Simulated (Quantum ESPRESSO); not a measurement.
# Si (P6_3/mmc) in Quantum ESPRESSO: notebook, part 2 of 2

Quantum ESPRESSO 7.5. Earlier steps stand in the parts before.

## 3. Phonons, vdW-DF-cx

The input, pw.in:

```
&CONTROL
  calculation = 'scf'
  prefix = 'pwscf'
  outdir = './tmp'
  pseudo_dir = './pseudo'
  tprnfor = .true.
  tstress = .true.
  disk_io = 'low'
/
&SYSTEM
  ibrav = 0
  celldm(1) = 8
  nat = 4
  ntyp = 1
  ecutwfc = 36
  nbnd = 14
  input_dft = 'vdw-df-cx'
  occupations = 'smearing'
  smearing = 'fd'
  degauss = 0.00367493
/
&ELECTRONS
  conv_thr = 8d-10
  electron_maxstep = 120
  mixing_beta = 0.5
/
ATOMIC_SPECIES
Si    28.0850 Si.upf
CELL_PARAMETERS alat
  0.9050175871052   0.0000000000000   0.0000000000000
 -0.4525087935644   0.7837682213152   0.0000000000000
  0.0000000000000   0.0000000000000   1.4958651538947
ATOMIC_POSITIONS crystal
Si     0.6666666667    0.3333333333    0.9369905000
Si     0.3333333333    0.6666666667    0.4369905000
Si     0.6666666667    0.3333333333    0.5630095000
Si     0.3333333333    0.6666666667    0.0630095000
K_POINTS automatic
6 6 4 0 0 1
```

The input, relax.in:

```
&CONTROL
  calculation = 'vc-relax'
  prefix = 'pwscf'
  outdir = './tmp'
  pseudo_dir = './pseudo'
  tprnfor = .true.
  tstress = .true.
  disk_io = 'low'
  nstep = 40
  forc_conv_thr = 0.0001
  etot_conv_thr = 1d-06
/
&SYSTEM
  ibrav = 0
  celldm(1) = 8
  nat = 4
  ntyp = 1
  ecutwfc = 36
  nbnd = 14
  input_dft = 'vdw-df-cx'
  occupations = 'smearing'
  smearing = 'fd'
  degauss = 0.00367493
/
&ELECTRONS
  conv_thr = 8d-10
  electron_maxstep = 120
  mixing_beta = 0.5
/
&IONS
  ion_dynamics = 'bfgs'
/
&CELL
  cell_dynamics = 'bfgs'
  press = 0
  press_conv_thr = 0.2
/
ATOMIC_SPECIES
Si    28.0850 Si.upf
CELL_PARAMETERS alat
  0.9050175871112   0.0000000000068   0.0000000000000
 -0.4525087935615   0.7837682213066   0.0000000000000
  0.0000000000000   0.0000000000000   1.4958651538947
ATOMIC_POSITIONS crystal
Si     0.6666666666    0.3333333332    0.9369905000
Si     0.3333333332    0.6666666666    0.4369905000
Si     0.6666666666    0.3333333332    0.5630095000
Si     0.3333333332    0.6666666666    0.0630095000
K_POINTS automatic
6 6 4 0 0 1
```

The input, gamma.in:

```
&CONTROL
  calculation = 'bands'
  prefix = 'pwscf'
  outdir = './tmp'
  pseudo_dir = './pseudo'
  disk_io = 'low'
  verbosity = 'high'
/
&SYSTEM
  ibrav = 0
  celldm(1) = 8
  nat = 4
  ntyp = 1
  ecutwfc = 36
  nbnd = 14
  input_dft = 'vdw-df-cx'
  occupations = 'smearing'
  smearing = 'fd'
  degauss = 0.00367493
/
&ELECTRONS
  conv_thr = 1d-08
  electron_maxstep = 120
  mixing_beta = 0.5
  diago_full_acc = .true.
  startingwfc = 'random'
/
ATOMIC_SPECIES
Si    28.0850 Si.upf
CELL_PARAMETERS alat
  0.9070279371197   0.0000000000000   0.0000000000000
 -0.4535139685599   0.7855092354879   0.0000000000000
  0.0000000000000   0.0000000000000   1.4993215982338
ATOMIC_POSITIONS crystal
Si     0.6666666665    0.3333333331    0.9369940229
Si     0.3333333331    0.6666666665    0.4369940229
Si     0.6666666665    0.3333333331    0.5630059771
Si     0.3333333331    0.6666666665    0.0630059771
K_POINTS crystal
1
0.0 0.0 0.0 1
```

The input, scf2.in:

```
&CONTROL
  calculation = 'scf'
  prefix = 'pwscf'
  outdir = './tmp'
  pseudo_dir = './pseudo'
  tprnfor = .true.
  tstress = .true.
  disk_io = 'low'
/
&SYSTEM
  ibrav = 0
  celldm(1) = 8
  nat = 4
  ntyp = 1
  ecutwfc = 36
  nbnd = 14
  input_dft = 'vdw-df-cx'
  occupations = 'fixed'
/
&ELECTRONS
  conv_thr = 1d-13
  electron_maxstep = 120
  mixing_beta = 0.5
  startingpot = 'file'
/
ATOMIC_SPECIES
Si    28.0850 Si.upf
CELL_PARAMETERS alat
  0.9070279371197   0.0000000000000   0.0000000000000
 -0.4535139685599   0.7855092354879   0.0000000000000
  0.0000000000000   0.0000000000000   1.4993215982338
ATOMIC_POSITIONS crystal
Si     0.6666666665    0.3333333331    0.9369940229
Si     0.3333333331    0.6666666665    0.4369940229
Si     0.6666666665    0.3333333331    0.5630059771
Si     0.3333333331    0.6666666665    0.0630059771
K_POINTS automatic
6 6 4 0 0 1
```

The input, ph.in:

```
phonons of Si
&INPUTPH
  prefix = 'pwscf'
  outdir = './tmp'
  tr2_ph = 1d-18
  fildyn = 'dyn'
  niter_ph = 90
  alpha_mix(1) = 0.7
  epsil = True
/
0.0000000000 0.0000000000 0.0000000000
```

The input, dynmat.in:

```
&INPUT
  fildyn = 'dyn'
  asr = 'crystal'
  lperm = .true.
  filout = 'dynmat.disp'
  fileig = 'dynmat.eig'
/
```

The input, dynmat_lo.in:

```
&INPUT
  fildyn = 'dyn'
  asr = 'crystal'
  filout = 'dynmat_lo.disp'
  fileig = 'dynmat_lo.eig'
  q(1) = 0
  q(2) = 0
  q(3) = 1
/
```

Potentials or basis: PseudoDojo 0.4.1 SR PBE standard.

On the command line:

```console
OMP_NUM_THREADS=1 pw.x -in pw.in > pw.out
OMP_NUM_THREADS=1 pw.x -in relax.in > relax.out
OMP_NUM_THREADS=1 pw.x -in gamma.in > gamma.out
OMP_NUM_THREADS=1 pw.x -in scf2.in > scf2.out
OMP_NUM_THREADS=1 ph.x -in ph.in > ph.out
OMP_NUM_THREADS=1 dynmat.x -in dynmat.in > dynmat.out
OMP_NUM_THREADS=1 dynmat.x -in dynmat_lo.in > dynmat_lo.out
```

pw.out:

```text
This program is part of the open-source Quantum ESPRESSO suite
     for quantum simulation of materials; please cite
         "P. Giannozzi et al., J. Phys.:Condens. Matter 21 395502 (2009);
         "P. Giannozzi et al., J. Phys.:Condens. Matter 29 465901 (2017);
         "P. Giannozzi et al., J. Chem. Phys. 152 154105 (2020);
     in publications or presentations arising from this work. More details at

     IMPORTANT: XC functional enforced from input :
     Exchange-correlation= VDW-DF-CX
                           (   1   4  27   0   1   0   0)
     Any further DFT definition will be discarded
     Please, verify this is what you really want

     Message from routine setup:
     using ibrav=0 with symmetry is DISCOURAGED, use correct ibrav instead

     G-vector sticks info
     --------------------
     sticks:   dense  smooth     PW     G-vecs:    dense   smooth      PW
     Sum         511     511    163                15891    15891    2683

     Using Slab Decomposition

     bravais-lattice index     =            0
     lattice parameter (alat)  =       8.0000  a.u.
     unit-cell volume          =     543.2592 (a.u.)^3
     number of atoms/cell      =            4
     number of atomic types    =            1
     number of electrons       =        16.00
     number of Kohn-Sham states=           14
     kinetic-energy cutoff     =      36.0000  Ry
     charge density cutoff     =     144.0000  Ry
     scf convergence threshold =      8.0E-10
     mixing beta               =       0.5000
[... 158 lines left out ...]
     iteration #  8     ecut=    36.00 Ry     beta= 0.50
     Davidson diagonalization with overlap
     ethr =  2.93E-11,  avg # of iterations =  1.0

     End of self-consistent calculation

          k = 0.0000 0.0000 0.0836 (  1967 PWs)   bands (ev):

    -5.7241  -3.6782  -0.5163   4.9501   4.9501   5.5451   6.3345   6.3345
     7.4962   8.5025   8.5025   9.0264  10.0722  10.4764
[... 23 lines left out ...]
    -4.0944  -3.3540   0.0954   0.9774   2.8152   4.0067   4.3581   4.5839
     7.1516   8.0034   8.5021   9.9659  11.0489  12.7201

          k = 0.0000-0.6379 0.0836 (  1978 PWs)   bands (ev):

    -3.5363  -2.0586  -1.2503   0.2943   1.9713   3.4089   3.6222   4.8902
     6.8477   8.2818   9.2616   9.7205  11.1989  11.2345

          k = 0.0000-0.6379 0.2507 (  1992 PWs)   bands (ev):

    -3.1786  -2.5503  -1.1210  -0.4721   3.2675   3.7359   4.3089   4.3173
     7.1315   7.2272   8.3294   8.6979  11.0657  13.1396

          k = 0.1842 0.3190 0.0836 (  1987 PWs)   bands (ev):
[... 26 lines left out ...]
    -2.3782  -2.3782  -0.8705  -0.8705   1.6192   2.2752   4.1520   4.1520
     8.3764   8.3764   8.9242  11.0818  12.3990  12.4001

     the Fermi energy is     6.5805 ev

!    total energy              =     -33.85101679 Ry
     estimated scf accuracy    <          1.5E-10 Ry
     smearing contrib. (-TS)   =      -0.00001831 Ry
     internal energy E=F+TS    =     -33.85099848 Ry

     The total energy is F=E-TS. E is the sum of the following terms:
     one-electron contribution =       9.77015774 Ry
     hartree contribution      =       2.22166507 Ry
     xc contribution           =     -12.35266760 Ry
     ewald contribution        =     -33.49015370 Ry

     convergence has been achieved in   8 iterations

     Forces acting on atoms (cartesian axes, Ry/au):

     atom    1 type  1   force =     0.00000000    0.00000000   -0.00002782
     atom    2 type  1   force =     0.00000000    0.00000000   -0.00002782
     atom    3 type  1   force =    -0.00000000   -0.00000000    0.00002782
     atom    4 type  1   force =     0.00000000   -0.00000000    0.00002782

     Total force =     0.000056     Total SCF correction =     0.000006
     SCF correction compared to forces is large: reduce conv_thr to get better values

     Computing stress (Cartesian axis) and pressure

          total   stress  (Ry/bohr**3)                   (kbar)     P=        6.29
   0.00004218   0.00000000   0.00000000            6.21        0.00        0.00
   0.00000000   0.00004218  -0.00000000            0.00        6.21       -0.00
   0.00000000   0.00000000   0.00004391            0.00        0.00        6.46

=------------------------------------------------------------------------------=
   JOB DONE.
=------------------------------------------------------------------------------=
```

It took 7.5 min on 1 thread of Intel Xeon 6975P-C (Granite Rapids), shared host; peak memory 0.11 GiB.

What came out:

```
Free energy                            : -460.5677 eV
Relaxed volume                         : 20.26 Å³/atom
Relaxed cell                           : a = 3.840 Å, b = 3.840 Å, c = 6.347 Å, α = 90.00°, β = 90.00°, γ = 120.00°
Space group after relaxing (to 0.05 Å) : P6_3/mmc (No. 194)
Pressure after relaxing                : 0.0 GPa
Highest phonon frequency at Γ          : 503 cm⁻¹
```

Final structure:
```cif
data_structure
_symmetry_space_group_name_H-M 'P 1'
_symmetry_Int_Tables_number 1
_cell_length_a 3.8398
_cell_length_b 3.8398
_cell_length_c 6.3473
_cell_angle_alpha 90.000
_cell_angle_beta 90.000
_cell_angle_gamma 120.000
_cell_volume 81.05
loop_
_atom_site_label
_atom_site_type_symbol
_atom_site_fract_x
_atom_site_fract_y
_atom_site_fract_z
_atom_site_occupancy
Si1 Si 0.66667 0.33333 0.93699 1
Si2 Si 0.33333 0.66667 0.43699 1
Si3 Si 0.66667 0.33333 0.56301 1
Si4 Si 0.33333 0.66667 0.06301 1
```

Levels at points of the mesh, in eV from the valence-band top:
| k point | band 4 | band 5 | band 6 | band 7 | band 8 | band 9 | band 10 | band 11 | band 12 | band 13 |
| --- | --- | --- | --- | --- | --- | --- | --- | --- | --- | --- |
| (0.00, 0.00, 0.12) | -1.37 | -1.37 | -0.79 | 0.00 | 0.00 | 1.14 | 2.17 | 2.17 | 2.69 | 3.66 |

Phonon frequencies in cm⁻¹ (negative: imaginary):
```tsv
q point	frequencies
(0.000, 0.000, 0.000)	2 2 2 91 91 369 409 486 486 502 503 503
```

Optical modes at Γ, degenerate ones joined, polar ones without the macroscopic field:
```tsv
cm⁻¹	components	symmetry	active in
91	2	E2u	silent
369	1	B1g	silent
409	1	B2u	silent
486	2	E2g	Raman
502	1	A1g	Raman
503	2	E1g	Raman
```

Caveat: the potentials were made for another functional, which shifts forces and pressure; the gap on the mesh is small and may close between mesh points, in which case fixed occupations spoil the response.
